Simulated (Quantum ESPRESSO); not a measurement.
Wanted: the native input for a Quantum ESPRESSO 7.5 run.

| Quantity | Value |
| --- | --- |
| Task | single point |
| Functional | PBEsol |
| Potentials or basis | GBRV 1.5 PBEsol |
| Cutoff | 762 eV |
| Density cutoff | 6095 eV |
| k mesh | 9 × 9 × 5 |
| Occupations | fermi-dirac, width 0.05 eV |
| Spin | no spin polarisation |
| Mixing beta | 0.5 |
| Most SCF iterations | 120 |
| SCF threshold | 8e-10 Ry |

CuO:

```
CELL_PARAMETERS angstrom
2.87950 0.00000 0.00000
0.03907 2.87928 0.00000
0.01750 0.01724 5.17634
ATOMIC_POSITIONS crystal
Cu 0.00000 0.50000 0.00000
Cu 0.50000 0.00000 0.50000
O 0.99842 0.00167 0.74989
O 0.00158 0.99833 0.25011
```

The cell comes from a database or a generator and needn't be the stable form of this composition.

The input as run:

pw.in

```
&CONTROL
  calculation = 'scf'
  prefix = 'pwscf'
  outdir = './tmp'
  pseudo_dir = './pseudo'
  tprnfor = .true.
  tstress = .true.
  disk_io = 'low'
/
&SYSTEM
  ibrav = 0
  celldm(1) = 8
  nat = 4
  ntyp = 2
  ecutwfc = 56
  ecutrho = 448
  nbnd = 34
  occupations = 'smearing'
  smearing = 'fd'
  degauss = 0.00367493
/
&ELECTRONS
  conv_thr = 8d-10
  electron_maxstep = 120
  mixing_beta = 0.5
/
ATOMIC_SPECIES
Cu    63.5460 cu_pbesol_v1.2.uspp.F.UPF
O     15.9990 o_pbesol_v1.2.uspp.F.UPF
CELL_PARAMETERS alat
  0.6801835246709   0.0000000000000   0.0000000000000
  0.0092296014442   0.6801312065874   0.0000000000000
  0.0041326860689   0.0040735174448   1.2227329268788
ATOMIC_POSITIONS crystal
Cu     0.0000000000    0.5000000000    0.0000000000
Cu     0.5000000000    0.0000000000    0.5000000000
O      0.9984239700    0.0016717800    0.7498871000
O      0.0015760300    0.9983282200    0.2501129000
K_POINTS automatic
9 9 5 0 0 0
```

pp_density.in

```
&INPUTPP
  prefix = 'pwscf'
  outdir = './tmp'
  filplot = 'density.dat'
  plot_num = 0
/
&PLOT
  nfile = 1
  filepp(1) = 'density.dat'
  iflag = 3
  output_format = 6
  fileout = 'density.cube'
/
```

pp_potential.in

```
&INPUTPP
  prefix = 'pwscf'
  outdir = './tmp'
  filplot = 'potential.dat'
  plot_num = 11
/
&PLOT
  nfile = 1
  filepp(1) = 'potential.dat'
  iflag = 3
  output_format = 6
  fileout = 'potential.cube'
/
```

Potentials or basis: GBRV 1.5 PBEsol.

Command:

```bash
$ OMP_NUM_THREADS=1 mpirun -n 2 pw.x -nk 2 -in pw.in > pw.out
$ OMP_NUM_THREADS=1 mpirun -n 1 pp.x -in pp_density.in > pp_density.out
$ OMP_NUM_THREADS=1 mpirun -n 1 pp.x -in pp_potential.in > pp_potential.out
```

Results of the run:

```
Pressure               : -1.4 GPa
Largest force          : 0.012 eV/Å
Band gap on the k mesh : none (metal or under the smearing width)
```

Caveat: the run has no spin polarisation; semilocal functionals often make such compounds metallic where correlation or magnetic order opens a gap, which also shifts bond lengths.

Run time: 2.7 min on 2 MPI ranks on Intel(R) Xeon(R) Platinum 8488C (Sapphire Rapids), with other jobs on the host, peak memory 0.5 GiB a rank.
